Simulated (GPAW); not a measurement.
Crystal: WS2 (Tungstenite).

```xyz
6
Lattice="3.1800 0.0000 0.0000 -1.5900 2.7540 0.0000 0.0000 0.0000 12.5000" Properties=species:S:1:pos:R:3 pbc="T T T"
W     1.5900    0.9180    9.3750
W     0.0000    1.8360    3.1250
S     1.5900    0.9180    4.6875
S     0.0000    1.8360    7.8125
S     0.0000    1.8360   10.9375
S     1.5900    0.9180    1.5625
```

| Item | Value |
| --- | --- |
| Program | GPAW 26.7.0 |
| Task | relaxation of cell and atoms |
| Functional | BLYP |
| Potentials or basis | PAW data sets generated in the run's folder for this functional |
| Cutoff | 600 eV |
| Basis | pw |
| k mesh | 6 × 6 × 2 |
| Occupations | fermi-dirac, width 0.05 eV |
| Spin | no spin polarisation |

At the start: pressure 8.8 GPa; volume 18.24 Å³/atom.

**Question.** Where does the relaxation end?

**Answer.** Over 20 steps the energy falls by 59.7 meV/atom and the volume is 26.62 Å³/atom (+45.9 %); space group P6_3/mmc (No. 194, to 0.05 Å).

The path:
| step | energy change (eV) | largest force (eV/Å) | pressure (GPa) | volume (Å³) |
| --- | --- | --- | --- | --- |
| 1 | 0.0000 | 0.4442 | 8.76 | 109.47 |
| 2 | -0.0474 | 0.1939 | 6.92 | 110.25 |
| 3 | -0.1175 | 0.3814 | 2.28 | 112.77 |
| 4 | -0.1346 | 0.4468 | 1.28 | 113.73 |
| 5 | -0.1792 | 0.4178 | -0.62 | 116.74 |
| 6 | -0.1974 | 0.2280 | -0.65 | 118.17 |
| 7 | -0.2036 | 0.0533 | -0.04 | 118.48 |
| 8 | -0.2062 | 0.0204 | 0.38 | 118.43 |
| 9 | -0.2121 | 0.1242 | 1.04 | 118.46 |
| 10 | -0.2238 | 0.2368 | 1.79 | 118.95 |
| 11 | -0.2469 | 0.3243 | 2.41 | 120.69 |
| 12 | -0.2799 | 0.2928 | 2.26 | 124.27 |
| 13 | -0.3075 | 0.1745 | 1.46 | 128.59 |
| 14 | -0.3259 | 0.0716 | 0.65 | 133.35 |
| 15 | -0.3368 | 0.0284 | 0.22 | 138.20 |
| 16 | -0.3440 | 0.0262 | 0.11 | 143.01 |
| 17 | -0.3494 | 0.0356 | 0.14 | 147.83 |
| 18 | -0.3534 | 0.0392 | 0.17 | 152.75 |
| 19 | -0.3566 | 0.0189 | 0.12 | 157.33 |
| 20 | -0.3579 | 0.0085 | 0.06 | 159.72 |

Final structure:
```
W S
1.0
     3.25526    0.00000    0.00000
    -1.62763    2.81914    0.00000
     0.00000    0.00000   17.40472
W S
2 4
Cartesian
  1.6276 0.9397 13.0535
  0.0000 1.8794 4.3512
  1.6276 0.9397 5.9201
  0.0000 1.8794 11.4846
  0.0000 1.8794 14.6225
  1.6276 0.9397 2.7822
```

Caveat: the k mesh is coarse; the real-space grid changes only in steps as the cell moves; the volume moved by over 15 % at a fixed basis, so the end points are rough; this functional lacks dispersion, which binds the layers, so the pressure and a relaxed spacing across them are unreliable, and here the layers came unbound; the volume moved by +46 % from the deposited cell, more than functionals usually miss.

Cost: a run of the BLYP cell relaxation behind this (6 atoms in its input) took 14 min on one thread of AMD EPYC 7R43 (Zen 3). The host was shared with other jobs.
